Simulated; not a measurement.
Input file:

```yaml
crystal:
  lattice:
    - [1.466942, 0.8469393586, 5.1385789082]
    - [-1.466942, 0.8469393586, 5.1385789082]
    - [0.0, -1.6938787172, 5.1385789082]
  atoms:
    - { symbol: Na, position: [0.5, 0.5, 0.5] }
    - { symbol: Cr, position: [0.0, 0.0, 0.0], spin: 2.71 }
    - { symbol: O, position: [0.2666679251, 0.2666679251, 0.2666679251] }
    - { symbol: O, position: [0.7333320749, 0.7333320749, 0.7333320749] }
basis:
  ecutwfc: 500
kpoints:
  mp_grid: { grid: [9, 9, 9] }
hamiltonian:
  xc: r2scan
scf:
  occupations: { method: gaussian, width: 0.02 }
output:
  forces: true
  stress: true
  eigenvalues: true
  populations: true
magnetization:
  spin_polarized: true
relax:
  adjacent_minimum: "off"
  f_tol: 0.01
  max_steps: 30
  cell: { stress_tol: 0.1, fix: [volume] }
```

Run as
```bash
dft run input.yaml --threads 1 --pin off --max-ram 2560MiB --backend cpu --events-out ev --progress --plain --runs-dir out
```

The calculation used DFT r2SCAN, scalar-relativistic, plane waves, PAW.

From the run's log, abridged (iterations and final results):

```
SCF iter   1: F=—  HF=-6012.121529 eV  |F-HF|=—  |Δ(HF+E_count)|=         —  Δρ=5.86e-2 (↑5.75e-2 ↓5.86e-2) dr2=2.25e0  dr2_τ=6.28e-2  dr2_m=5.68e-1  M=3.000 μB ∫|m|=3.014 μB  β_m=1.00  ethr=3.10e-3  ⟨swp⟩=5.0  Hψ=15054  notcnv=0
Mixer restart at iter 1: flushing history
SCF iter   2: F=—  HF=-6012.118530 eV  |F-HF|=—  |Δ(HF+E_count)|=   3.00e-3  Δρ=2.74e-2 (↑2.74e-2 ↓2.36e-2) dr2=4.45e-1  dr2_τ=1.64e-2  dr2_m=1.41e-2  M=3.000 μB ∫|m|=3.021 μB  β_m=1.00  ethr=3.10e-3  ⟨swp⟩=2.1  Hψ=9060  notcnv=0  defer=135  κ⁻¹=1.0e0(r=1)
SCF iter   3: F=—  HF=-6012.168395 eV  |F-HF|=—  |Δ(HF+E_count)|=   4.99e-2  Δρ=1.40e-2 (↑1.36e-2 ↓1.40e-2) dr2=1.22e-1  dr2_τ=5.54e-3  dr2_m=1.18e-4  M=3.000 μB ∫|m|=3.025 μB  β_m=1.00  ethr=1.27e-3  ⟨swp⟩=2.0  Hψ=7119  notcnv=0  defer=135  κ⁻¹=5.8e-2(r=2)
SCF iter   4: F=—  HF=-6012.309480 eV  |F-HF|=—  |Δ(HF+E_count)|=         —  Δρ=5.78e-3 (↑5.58e-3 ↓5.78e-3) dr2=1.41e-2  dr2_τ=9.62e-4  dr2_m=1.13e-3  M=3.000 μB ∫|m|=3.033 μB  β_m=1.00  ethr=3.49e-4  ⟨swp⟩=2.1  Hψ=7696  notcnv=0  defer=135
Mixer restart at iter 4: flushing history
SCF iter   5: F=—  HF=-6012.322907 eV  |F-HF|=—  |Δ(HF+E_count)|=   1.34e-2  Δρ=3.99e-3 (↑3.99e-3 ↓3.84e-3) dr2=6.87e-3  dr2_τ=4.44e-4  dr2_m=8.65e-5  M=3.000 μB ∫|m|=3.034 μB  β_m=1.00  ethr=4.04e-5  ⟨swp⟩=2.4  Hψ=6253  notcnv=0  defer=135  κ⁻¹=1.0e0(r=1)
SCF iter   6: F=—  HF=-6012.336556 eV  |F-HF|=—  |Δ(HF+E_count)|=   1.36e-2  Δρ=1.37e-3 (↑1.37e-3 ↓1.27e-3) dr2=7.74e-4  dr2_τ=5.12e-5  dr2_m=5.71e-5  M=3.000 μB ∫|m|=3.033 μB  β_m=1.00  ethr=1.96e-5  ⟨swp⟩=2.0  Hψ=7689  notcnv=0  defer=135  κ⁻¹=4.3e-2(r=2)
SCF iter   7: F=—  HF=-6012.338459 eV  |F-HF|=—  |Δ(HF+E_count)|=   1.90e-3  Δρ=2.53e-4 (↑2.04e-4 ↓2.53e-4) dr2=1.48e-5  dr2_τ=2.20e-6  dr2_m=3.70e-6  M=3.000 μB ∫|m|=3.032 μB  β_m=1.00  ethr=2.21e-6  ⟨swp⟩=2.0  Hψ=7968  notcnv=0  defer=135  κ⁻¹=1.3e-2(r=3)
SCF iter   8: F=—  HF=-6012.338456 eV  |F-HF|=—  |Δ(HF+E_count)|=   2.90e-6  Δρ=1.34e-4 (↑1.31e-4 ↓1.34e-4) dr2=6.72e-6  dr2_τ=6.49e-7  dr2_m=9.99e-8  M=3.000 μB ∫|m|=3.032 μB  β_m=1.00  ethr=4.22e-8  ⟨swp⟩=2.1  Hψ=6117  notcnv=0  defer=135  κ⁻¹=1.6e-3(r=4)
SCF iter   9: F=—  HF=-6012.338457 eV  |F-HF|=—  |Δ(HF+E_count)|=   4.66e-7  Δρ=8.10e-5 (↑7.91e-5 ↓8.10e-5) dr2=3.18e-6  dr2_τ=2.24e-7  dr2_m=1.64e-8  M=3.000 μB ∫|m|=3.032 μB  β_m=1.00  ethr=1.92e-8  ⟨swp⟩=2.4  Hψ=6995  notcnv=0  defer=135  κ⁻¹=8.2e-5(r=5)
SCF iter  10: F=—  HF=-6012.338459 eV  |F-HF|=—  |Δ(HF+E_count)|=   1.98e-6  Δρ=2.22e-5 (↑2.22e-5 ↓2.13e-5) dr2=2.85e-7  dr2_τ=1.78e-8  dr2_m=5.68e-9  M=3.000 μB ∫|m|=3.032 μB  β_m=1.00  ethr=9.08e-9  ⟨swp⟩=2.0  Hψ=6885  notcnv=0  defer=135  κ⁻¹=1.5e-5(r=6)
SCF iter  11: F=—  HF=-6012.338459 eV  |F-HF|=—  |Δ(HF+E_count)|=   4.30e-7  Δρ=5.11e-6 (↑4.93e-6 ↓5.11e-6) dr2=1.68e-8  dr2_τ=7.70e-10  dr2_m=8.64e-10  M=3.000 μB ∫|m|=3.032 μB  β_m=1.00  ethr=8.13e-10  ⟨swp⟩=2.0  Hψ=6489  notcnv=0  defer=135  κ⁻¹=3.0e-6(r=7)
SCF iter  12: F=-6012.338459 eV  HF=-6012.338459 eV  |F-HF|=7.62e-9  |Δ(HF+E_count)|=   4.58e-8  Δρ=3.26e-6 (↑3.26e-6 ↓3.06e-6) dr2=1.68e-8  dr2_τ=1.70e-10  dr2_m=3.83e-11  M=3.000 μB ∫|m|=3.032 μB  ethr=4.81e-11  ⟨swp⟩=4.5  Hψ=15122  notcnv=0
SCF 1 converged in 12 iterations: F = -6012.338459 eV  dr2 = 1.68e-8
relax step   1: F+E_penalty+E_count = -6012.33845926 eV  Δ(F+E_penalty+E_count) = +0.000e0 eV  max|allowed force component| = 2.953e-1 eV/Å  Δτ_max = 0.0000 Å  P = +10.972 GPa  Ω = 38.305 Å³  fix = [volume]  reactions: volume +10.972 GPa (12 SCF iters, dr2 threshold 1.00e-7 eV, accepted)
Initial density: handed on by an earlier stage of this run
Starting moments: Σ|m| = 2.71 μB on 1 of 4 sites; this step starts from the density that it was given
Initial wavefunctions: those handed on with the density
SCF iter   1: F=—  HF=-6012.342282 eV  |F-HF|=—  |Δ(HF+E_count)|=         —  Δρ=7.82e-4 (↑7.82e-4 ↓5.17e-4) dr2=4.03e-4  dr2_τ=1.56e-3  dr2_m=2.01e-5  M=3.000 μB ∫|m|=3.033 μB  β_m=1.00  ethr=1.33e-6  ⟨swp⟩=2.1  Hψ=19554  notcnv=0
SCF iter   2: F=—  HF=-6012.342064 eV  |F-HF|=—  |Δ(HF+E_count)|=   2.18e-4  Δρ=2.47e-4 (↑2.47e-4 ↓2.26e-4) dr2=2.87e-5  dr2_τ=2.33e-6  dr2_m=2.39e-6  M=3.000 μB ∫|m|=3.032 μB  β_m=1.00  ethr=1.15e-6  ⟨swp⟩=2.0  Hψ=6914  notcnv=0  κ⁻¹=1.0e0(r=1)
SCF iter   3: F=—  HF=-6012.342130 eV  |F-HF|=—  |Δ(HF+E_count)|=   6.57e-5  Δρ=1.53e-4 (↑1.53e-4 ↓1.49e-4) dr2=1.54e-5  dr2_τ=8.47e-7  dr2_m=4.36e-8  M=3.000 μB ∫|m|=3.032 μB  β_m=1.00  ethr=8.20e-8  ⟨swp⟩=2.0  Hψ=5123  notcnv=0  κ⁻¹=1.9e-2(r=2)
SCF iter   4: F=—  HF=-6012.342183 eV  |F-HF|=—  |Δ(HF+E_count)|=   5.34e-5  Δρ=1.23e-4 (↑1.18e-4 ↓1.23e-4) dr2=1.09e-5  dr2_τ=4.69e-7  dr2_m=2.74e-8  M=3.000 μB ∫|m|=3.032 μB  β_m=1.00  ethr=4.41e-8  ⟨swp⟩=1.5  Hψ=4165  notcnv=0  κ⁻¹=3.1e-4(r=3)
SCF iter   5: F=—  HF=-6012.342313 eV  |F-HF|=—  |Δ(HF+E_count)|=   1.29e-4  Δρ=4.12e-5 (↑4.10e-5 ↓4.12e-5) dr2=2.21e-6  dr2_τ=2.79e-8  dr2_m=8.21e-9  M=3.000 μB ∫|m|=3.032 μB  β_m=1.00  ethr=3.13e-8  ⟨swp⟩=2.1  Hψ=6901  notcnv=0  κ⁻¹=4.0e-5(r=4)
SCF iter   6: F=—  HF=-6012.342336 eV  |F-HF|=—  |Δ(HF+E_count)|=   2.31e-5  Δρ=2.95e-5 (↑2.95e-5 ↓2.80e-5) dr2=1.20e-6  dr2_τ=1.30e-8  dr2_m=2.14e-9  M=3.000 μB ∫|m|=3.032 μB  β_m=1.00  ethr=6.33e-9  ⟨swp⟩=2.0  Hψ=6436  notcnv=0  κ⁻¹=2.3e-5(r=5)
SCF iter   7: F=—  HF=-6012.342347 eV  |F-HF|=—  |Δ(HF+E_count)|=   1.14e-5  Δρ=9.24e-6 (↑9.24e-6 ↓8.65e-6) dr2=3.65e-8  dr2_τ=2.42e-9  dr2_m=1.07e-9  M=3.000 μB ∫|m|=3.032 μB  β_m=1.00  ethr=3.44e-9  ⟨swp⟩=2.5  Hψ=7008  notcnv=0  κ⁻¹=4.4e-6(r=6)
SCF iter   8: F=-6012.342347 eV  HF=-6012.342347 eV  |F-HF|=1.69e-7  |Δ(HF+E_count)|=   4.12e-8  Δρ=1.11e-5 (↑1.07e-5 ↓1.11e-5) dr2=1.97e-7  dr2_τ=2.19e-9  dr2_m=2.68e-10  M=3.000 μB ∫|m|=3.032 μB  ethr=1.04e-10  ⟨swp⟩=1.6  Hψ=12125  notcnv=0
SCF 2 converged in 8 iterations: F = -6012.342347 eV  dr2 = 1.97e-7
relax step   2: F+E_penalty+E_count = -6012.34234712 eV  Δ(F+E_penalty+E_count) = -3.888e-3 eV  max|allowed force component| = 1.196e-1 eV/Å  Δτ_max = 0.0084 Å  P = +10.229 GPa  Ω = 38.305 Å³  energy of the carried Pulay correction = +9.515e-18 eV  fix = [volume]  reactions: volume +10.229 GPa (8 SCF iters, dr2 threshold 4.00e-7 eV, accepted)
Basis set: ecut = 500 eV, 991 PW (Γ), FFT grids on a1−a3, a2−a3, a3, exchange–correlation on 96×96×160 points (64 copies of the dense FFT grid, shifted against one another)
SCF iter   1: F=—  HF=-6012.343064 eV  |F-HF|=—  |Δ(HF+E_count)|=         —  Δρ=5.44e-4 (↑5.44e-4 ↓3.56e-4) dr2=1.89e-4  dr2_τ=7.31e-4  dr2_m=1.03e-5  M=3.000 μB ∫|m|=3.033 μB  β_m=1.00  ethr=6.27e-7  ⟨swp⟩=2.0  Hψ=19371  notcnv=0
SCF iter   2: F=—  HF=-6012.343012 eV  |F-HF|=—  |Δ(HF+E_count)|=   5.24e-5  Δρ=1.73e-4 (↑1.73e-4 ↓1.58e-4) dr2=1.40e-5  dr2_τ=1.14e-6  dr2_m=1.07e-6  M=3.000 μB ∫|m|=3.033 μB  β_m=1.00  ethr=5.40e-7  ⟨swp⟩=2.0  Hψ=6914  notcnv=0  κ⁻¹=1.0e0(r=1)
SCF iter   3: F=—  HF=-6012.343045 eV  |F-HF|=—  |Δ(HF+E_count)|=   3.29e-5  Δρ=1.07e-4 (↑1.07e-4 ↓1.05e-4) dr2=7.59e-6  dr2_τ=4.21e-7  dr2_m=2.18e-8  M=3.000 μB ∫|m|=3.033 μB  β_m=1.00  ethr=3.99e-8  ⟨swp⟩=2.0  Hψ=5126  notcnv=0  κ⁻¹=1.9e-2(r=2)
SCF iter   4: F=—  HF=-6012.343071 eV  |F-HF|=—  |Δ(HF+E_count)|=   2.60e-5  Δρ=8.69e-5 (↑8.24e-5 ↓8.69e-5) dr2=5.36e-6  dr2_τ=2.35e-7  dr2_m=1.51e-8  M=3.000 μB ∫|m|=3.033 μB  β_m=1.00  ethr=2.17e-8  ⟨swp⟩=1.5  Hψ=4165  notcnv=0  κ⁻¹=3.2e-4(r=3)
SCF iter   5: F=—  HF=-6012.343134 eV  |F-HF|=—  |Δ(HF+E_count)|=   6.33e-5  Δρ=2.88e-5 (↑2.86e-5 ↓2.88e-5) dr2=1.07e-6  dr2_τ=1.38e-8  dr2_m=4.18e-9  M=3.000 μB ∫|m|=3.033 μB  β_m=1.00  ethr=1.53e-8  ⟨swp⟩=2.1  Hψ=6902  notcnv=0  κ⁻¹=4.1e-5(r=4)
SCF iter   6: F=—  HF=-6012.343145 eV  |F-HF|=—  |Δ(HF+E_count)|=   1.12e-5  Δρ=2.06e-5 (↑2.06e-5 ↓1.95e-5) dr2=5.86e-7  dr2_τ=6.35e-9  dr2_m=1.04e-9  M=3.000 μB ∫|m|=3.033 μB  β_m=1.00  ethr=3.05e-9  ⟨swp⟩=2.0  Hψ=6466  notcnv=0  κ⁻¹=2.4e-5(r=5)
SCF iter   7: F=—  HF=-6012.343151 eV  |F-HF|=—  |Δ(HF+E_count)|=   5.53e-6  Δρ=6.78e-6 (↑6.78e-6 ↓6.25e-6) dr2=1.96e-8  dr2_τ=1.32e-9  dr2_m=5.36e-10  M=3.000 μB ∫|m|=3.033 μB  β_m=1.00  ethr=1.67e-9  ⟨swp⟩=2.5  Hψ=7019  notcnv=0  κ⁻¹=4.6e-6(r=6)
SCF iter   8: F=-6012.343150 eV  HF=-6012.343151 eV  |F-HF|=1.01e-7  |Δ(HF+E_count)|=   2.21e-8  Δρ=8.42e-6 (↑8.13e-6 ↓8.42e-6) dr2=1.16e-7  dr2_τ=1.27e-9  dr2_m=1.64e-10  M=3.000 μB ∫|m|=3.033 μB  ethr=5.60e-11  ⟨swp⟩=1.4  Hψ=11433  notcnv=0
SCF 3 converged in 8 iterations: F = -6012.343150 eV  dr2 = 1.16e-7
relax step   3: F+E_penalty+E_count = -6012.34315049 eV  Δ(F+E_penalty+E_count) = -8.034e-4 eV  max|allowed force component| = 2.216e-3 eV/Å  Δτ_max = 0.0057 Å  P = +9.729 GPa  Ω = 38.305 Å³  energy of the carried Pulay correction = -4.757e-18 eV  fix = [volume]  reactions: volume +9.729 GPa (8 SCF iters, dr2 threshold 4.00e-7 eV, accepted)
Initial wavefunctions: pseudopotential atomic-orbital guess (no wavefunctions were taken with the density)
SCF iter   1: F=—  HF=-6012.343162 eV  |F-HF|=—  |Δ(HF+E_count)|=         —  Δρ=2.32e-5 (↑8.59e-6 ↓2.32e-5) dr2=1.65e-8  dr2_τ=8.22e-9  dr2_m=4.59e-8  M=3.000 μB ∫|m|=3.033 μB  β_m=1.00  ethr=1.40e-8  ⟨swp⟩=3.6  Hψ=27042  notcnv=0
SCF iter   2: F=—  HF=-6012.343167 eV  |F-HF|=—  |Δ(HF+E_count)|=   5.17e-6  Δρ=1.00e-5 (↑1.00e-5 ↓9.25e-6) dr2=1.83e-8  dr2_τ=1.49e-8  dr2_m=8.38e-10  M=3.000 μB ∫|m|=3.033 μB  β_m=1.00  ethr=4.72e-11  ⟨swp⟩=2.0  Hψ=6851  notcnv=0  κ⁻¹=1.0e0(r=1)
SCF iter   3: F=—  HF=-6012.343167 eV  |F-HF|=—  |Δ(HF+E_count)|=   1.43e-7  Δρ=7.26e-6 (↑7.26e-6 ↓7.26e-6) dr2=7.69e-9  dr2_τ=9.01e-9  dr2_m=2.29e-11  M=3.000 μB ∫|m|=3.033 μB  β_m=1.00  ethr=4.72e-11  ⟨swp⟩=2.0  Hψ=5533  notcnv=0  κ⁻¹=2.6e-2(r=2)
SCF iter   4: F=—  HF=-6012.343167 eV  |F-HF|=—  |Δ(HF+E_count)|=   1.92e-7  Δρ=2.88e-6 (↑2.88e-6 ↓2.88e-6) dr2=8.51e-10  dr2_τ=1.45e-9  dr2_m=1.45e-11  M=3.000 μB ∫|m|=3.033 μB  β_m=1.00  ethr=2.20e-11  ⟨swp⟩=2.0  Hψ=6789  notcnv=0  κ⁻¹=6.1e-3(r=3)
SCF iter   5: F=—  HF=-6012.343167 eV  |F-HF|=—  |Δ(HF+E_count)|=   4.03e-8  Δρ=6.33e-7 (↑6.33e-7 ↓6.10e-7) dr2=2.44e-10  dr2_τ=3.43e-11  dr2_m=1.68e-12  M=3.000 μB ∫|m|=3.033 μB  β_m=1.00  ethr=2.43e-12  ⟨swp⟩=2.0  Hψ=6640  notcnv=0  κ⁻¹=9.9e-4(r=4)
SCF iter   6: F=—  HF=-6012.343167 eV  |F-HF|=—  |Δ(HF+E_count)|=   2.18e-9  Δρ=3.74e-7 (↑3.74e-7 ↓3.65e-7) dr2=1.50e-10  dr2_τ=2.78e-12  dr2_m=2.35e-13  M=3.000 μB ∫|m|=3.033 μB  β_m=1.00  ethr=1.00e-12  ⟨swp⟩=2.2  Hψ=5155  notcnv=0  κ⁻¹=9.6e-5(r=5)
SCF iter   7: F=—  HF=-6012.343167 eV  |F-HF|=—  |Δ(HF+E_count)|=   1.24e-9  Δρ=1.59e-7 (↑1.55e-7 ↓1.59e-7) dr2=3.23e-11  dr2_τ=9.11e-13  dr2_m=1.25e-13  M=3.000 μB ∫|m|=3.033 μB  β_m=1.00  ethr=1.00e-12  ⟨swp⟩=2.0  Hψ=5443  notcnv=0  κ⁻¹=1.1e-5(r=6)
SCF iter   8: F=-6012.343167 eV  HF=-6012.343167 eV  |F-HF|=3.64e-12  |Δ(HF+E_count)|=  2.52e-10  Δρ=7.24e-8 (↑7.24e-8 ↓6.23e-8) dr2=6.09e-12  dr2_τ=1.61e-13  dr2_m=2.96e-14  M=3.000 μB ∫|m|=3.033 μB  ethr=1.00e-12  ⟨swp⟩=2.0  Hψ=12207  notcnv=0
SCF 4 converged in 8 iterations: F = -6012.343167 eV  dr2 = 6.09e-12
SCF converged after 8 iterations
Stability not checked: this state was not tested for a lower state beside it, because the mixer in use, unlike msr1, does not test its closes by its own steps (another_mixer; see scf.mixing.algorithm and scf.lower_state_search)
Magnetization: 3.0000 μB (19.0000 up, 16.0000 down)
Absolute magnetization: 3.0327 μB (∫|ρ↑−ρ↓|, with the PAW one-centre terms)
Spin contamination: 0.0130 ħ² per cell (⟨S²⟩ above its minimum at these occupations)
Per-site moments (μB) at R_I (Å): [(-0.00045213, 0.94020835), (2.43109515, 0.82060097), (0.03981870, 0.82060097), (0.03981870, 0.82060097)]
Free energy (F): -6012.343167 eV
Harris-Foulkes:  -6012.343167 eV  (|F-HF|=3.64e-12)
Internal energy: -6012.343167 eV  (E = F + TS)
E sigma→0 (E₀):  -6012.343167 eV
Fermi energy:    12.026884 eV
--- Per-component energies (eV) ---
  E_band       = -409.658437
  E_kinetic    = 820.111971
  E_local      = -3195.413093  (includes V_loc(G=0)·N_el)
  E_nonlocal   = 293.536841
  E_hartree    = 1242.245772
  E_xc         = -323.014166
  E_vxc        = -468.319767  (∫ρ·V_xc dr)
  E_paw        = -1792.311172  (= ΣΔE_a)
  E_vpaw       = -374.654108  (= ΣTr[D̂ρ^β])
  E_aug_tail   = 0.002275  (compensation charges beyond the density's cutoff)
  E_vtau       = 30.585821  (kinetic-family band-sum trace: ∫τ·v_τ [+ j·A + Jᵃ·Aᵃ] dr)
  E_ewald      = -3057.139119
  E_core_change = -0.362476  (= ΣΔE_core)
  E_smearing   =  0.000000  (= −TS)
--- Forces (eV/Å), atoms counted from 1 ---
  atom   1  Na     0.00000000     0.00000000     0.00000000
  atom   2  Cr     0.00000000     0.00000000     0.00000000
  atom   3  O      0.00000000     0.00000000    -0.00225713
  atom   4  O      0.00000000     0.00000000     0.00225713
--- Stress (GPa, compression-positive) ---
        9.732387       0.000000       0.000000
        0.000000       9.732387       0.000000
        0.000000       0.000000       9.719681
  P = ⅓ Tr σ = 9.7282 GPa (97.282 kbar)
--- Band table (eV; the first three rows and the last of 170) ---
  k-point 0 ↑: bands = ["-64.5833", "-42.1789", "-34.8226", "-34.6988", "-34.6988", "-12.7628", "-12.5117", "-12.5117", "-9.7083", "-8.0287", "3.9294", "5.6996", "5.6996", "8.3524", "8.6395", "8.6395", "9.5480", "9.5480", "10.5955", "14.5135", "14.5135", "15.5824", "19.3148"]
  k-point 1 ↑: bands = ["-64.5806", "-42.1756", "-34.8180", "-34.7229", "-34.7040", "-12.7444", "-12.5579", "-12.5189", "-9.5583", "-8.0663", "4.1420", "5.5021", "5.8013", "7.7830", "8.2075", "8.4547", "9.7802", "9.9032", "10.6480", "14.2221", "14.4833", "16.1724", "19.9042"]
  k-point 2 ↑: bands = ["-64.5739", "-42.1671", "-34.8068", "-34.7832", "-34.7174", "-12.6995", "-12.6633", "-12.5369", "-9.1825", "-8.1507", "4.6455", "5.2137", "6.0396", "6.3979", "7.6369", "8.4034", "9.8712", "10.2629", "10.7327", "13.8433", "14.4562", "17.5407", "20.8552"]
  k-point 84 ↓: bands = ["-60.9500", "-42.1777", "-31.0814", "-31.0691", "-31.0456", "-12.7861", "-12.5562", "-12.5205", "-9.1410", "-8.2418", "5.6006", "5.7941", "6.3608", "7.7097", "8.1022", "8.4521", "13.8600", "14.1178", "14.7307", "15.5246", "15.9332", "18.3456", "19.6346"]
--- Relaxed structure (3 steps of the walk, 3 accepted, 1 SCFs on fresh bases) ---
  F+E_penalty+E_count = -6012.34316724 eV   max|allowed force component| = 2.257e-3 eV/Å   (the final SCF, on the basis selected at the relaxed cell)
  cell:  # Å, volume = 38.3054 Å³
    - [1.47002329, 0.84871834, 5.11705967]
    - [-1.47002329, 0.84871834, 5.11705967]
    - [0.0, -1.69743669, 5.11705967]
  atoms:
    - { symbol: Na, position: [0.49999999, 0.49999999, 0.49999999] }
    - { symbol: Cr, position: [0.0, 0.0, 0.0] }
    - { symbol: O, position: [0.26575651, 0.26575651, 0.26575651] }
    - { symbol: O, position: [0.73424348, 0.73424348, 0.73424348] }
--- Löwdin populations: 4 sites ---
  site symbol q [e]    m [muB]
     0     Na      8.2427     0.0153
     1     Cr     12.7485     2.8416
     2      O      6.9255     0.0549
     3      O      6.9255     0.0549
  spilling = 0.004506 (of n_electrons = 35.000000)
```

The relaxation met its thresholds.

Time: 93 s on 1 thread of Arm Neoverse V1 (shared host), peak memory 0.56 GiB.

The state reached may not be the lowest one. The cell holds one magnetic atom, so it can only be ferromagnetic; an antiferromagnetic order may lie lower.